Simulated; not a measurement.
# Varying the input for TiRh₃

All trials start from this input:

```yaml
crystal:
  lattice:
    - [3.82597031, 0.0, 0.0]
    - [0.0, 3.82597031, 0.0]
    - [0.0, 0.0, 3.82597031]
  atoms:
    - { symbol: Ti, position: [0.0, 0.0, 0.0] }
    - { symbol: Rh, position: [0.5, 0.5, 0.0] }
    - { symbol: Rh, position: [0.5, 0.0, 0.5] }
    - { symbol: Rh, position: [0.0, 0.5, 0.5] }
basis:
  ecutwfc: 420
kpoints:
  mp_grid: { grid: [4, 4, 4] }
hamiltonian:
  xc: pbe
scf:
  occupations: { method: gaussian, width: 0.1 }
output:
  forces: true
  stress: true
  eigenvalues: true
```

Command:

```bash
dft run input.yaml --threads 1 --pin off --max-ram 1331MiB --backend cpu --events-out ev --progress --plain --runs-dir out
```

The run converges in 6 SCF iterations on 10 irreducible k-points: pressure 3.92 GPa, no gap.

These settings were drawn at random to show what each does; none of the numbers is a converged property of the crystal. Each trial's input is given as a difference from the reference's; energies are extrapolated to zero smearing where there is one, and pressure is positive in compression.

Trial 1:

```diff
 scf:
-  occupations: { method: gaussian, width: 0.1 }
+  occupations: { method: tetrahedron_uncorrected }
```

The run converges in 8 SCF iterations on 10 irreducible k-points: energy 73.7 meV per atom above the reference, pressure 5.33 GPa, no gap. It warns that the printed bands weren't solved further after the SCF.

Trial 2:

```diff
 scf:
-  occupations: { method: gaussian, width: 0.1 }
+  occupations: { method: fermi_dirac, width: "600 K" }
+  lower_state_search: "off"
+  n_extra_bands: 0
+  max_iter: 68
```

The program refuses the input:

```text
Error: inconsistent input (scf.n_extra_bands, scf.occupations.method): n_bands = 32 leaves no empty band above the 32 bands per channel that the deck's 63 electrons occupy, and the occupations search for the Fermi level (a smearing at a finite width, or tetrahedra): a level found among occupied bands alone can fill a metal as an insulator …
```

Next try, with these keys changed back:

```diff
 scf:
-  n_extra_bands: 0
```

The run converges in 6 SCF iterations on 10 irreducible k-points: energy 0.07 meV per atom above the reference, pressure 3.95 GPa, no gap.

Trial 3:

```diff
 basis:
-  ecutwfc: 420
+  ecutwfc: 310
 scf:
+  eigensolver: { kind: davidson }
+  convergence: { dr2_threshold: "1e-8 eV" }
+  max_iter: 95
```

The run converges in 7 SCF iterations on 10 irreducible k-points: energy 95.4 meV per atom above the reference, pressure 3.61 GPa, no gap. It warns that the cutoff lies under the recommended one, 420 eV for these potentials; that the SCF threshold is loose for the stress.

Trial 4:

```diff
 basis:
-  ecutwfc: 420
+  ecutwfc: "19 Ha"
 scf:
+  max_iter: 80
+  convergence: { dr2_threshold: "1e-4 eV" }
```

The run converges in 6 SCF iterations on 10 irreducible k-points: energy 2.04 meV per atom below the reference, pressure 3.89 GPa, no gap. It warns that the SCF threshold is loose for the forces; that the SCF threshold is loose for the stress.

Trial 5:

```diff
 hamiltonian:
+  hubbard:
+    sites: [{ species: Rh, l: d, u_eff: -3.0 }]
+    projectors: ortho-atomic
 scf:
+  max_iter: 96
```

The run converges in 11 SCF iterations on 10 irreducible k-points: pressure 4.04 GPa, no gap. Under a U the state reached may not be the lowest.

Trial 6:

```diff
 kpoints:
-  mp_grid: { grid: [4, 4, 4] }
+  mp_grid: { grid: [1, 3, 2], shift: [0.25, 0.25, 0.25] }
 scf:
-  occupations: { method: gaussian, width: 0.1 }
+  occupations: { method: tetrahedron_uncorrected }
+  mixing: { ndim: 2, globalisation: backtrack }
+  initial_density: { chi_scale: 0, normalization: atom }
+  max_iter: 82
```

The run converges in 14 SCF iterations on 6 irreducible k-points: energy 1.35 meV per atom below the reference, pressure 4.10 GPa, no gap. It warns that the printed bands weren't solved further after the SCF; that the mesh lowers the symmetry.

Trial 7:

```diff
 crystal:
   atoms:
-    - { symbol: Rh, position: [0.5, 0.5, 0.0] }
+    - { symbol: Rh, position: [0.5, 0.5] }
 hamiltonian:
-  xc: pbe
+  xc: pbesol
 scf:
+  max_iter: 97
```

The program refuses the input:

```text
Error: YAML parse error: error: line 8 column 21: invalid length 2, expected an array of length 3
```

Next try, with these keys changed back:

```diff
 crystal:
   atoms:
-    - { symbol: Rh, position: [0.5, 0.5] }
+    - { symbol: Rh, position: [0.5, 0.5, 0.0] }
```

The run converges in 7 SCF iterations on 10 irreducible k-points: pressure -5.42 GPa, no gap.

Trial 8:

```diff
 hamiltonian:
-  xc: pbe
+  xc: lda
+  dispersion: d3bj
 scf:
+  mixing: { algorithm: msr1, preconditioner: none }
+  max_iter: 57
```

The run converges in 9 SCF iterations on 10 irreducible k-points: pressure -19.17 GPa, no gap. It warns that the dispersion damping is borrowed from another functional.

Trial 9:

```diff
 basis:
+  ecutrho_ratio: 6
```

The run converges in 6 SCF iterations on 10 irreducible k-points: energy 0.02 meV per atom above the reference, pressure 3.92 GPa, no gap.

Trial 10 (volume scaled):

```diff
 crystal:
   lattice:
-    - [3.82597031, 0.0, 0.0]
-    - [0.0, 3.82597031, 0.0]
-    - [0.0, 0.0, 3.82597031]
+    - [3.9614050887, 0.0, 0.0]
+    - [0.0, 3.9614050887, 0.0]
+    - [0.0, 0.0, 3.9614050887]
 basis:
-  ecutwfc: 420
+  ecutwfc: "15 Ry"
 kpoints:
-  mp_grid: { grid: [4, 4, 4] }
+  mp_grid: { grid: [3, 5, 2] }
 hamiltonian:
-  xc: pbe
+  xc: pbesol
 output:
+  dos: { method: smearing }
```

The run converges in 9 SCF iterations on 12 irreducible k-points: pressure 1.22 GPa (unreliable at so low a cutoff), no gap. It warns that the cutoff lies under the recommended one, 420 eV for these potentials; that the mesh lowers the symmetry.

Wall times with 4 atoms in the input, where recorded: PBEsol single point (2 runs), 2.9 to 3.6 s each; PBE single point (7 runs), 3 to 4.2 s each; LDA+D3(BJ) single point, 3.7 s; PBE+U single point, 5 s. They ran on one thread (processor not recorded). Each time covers all that its run computed. The program was a development build.
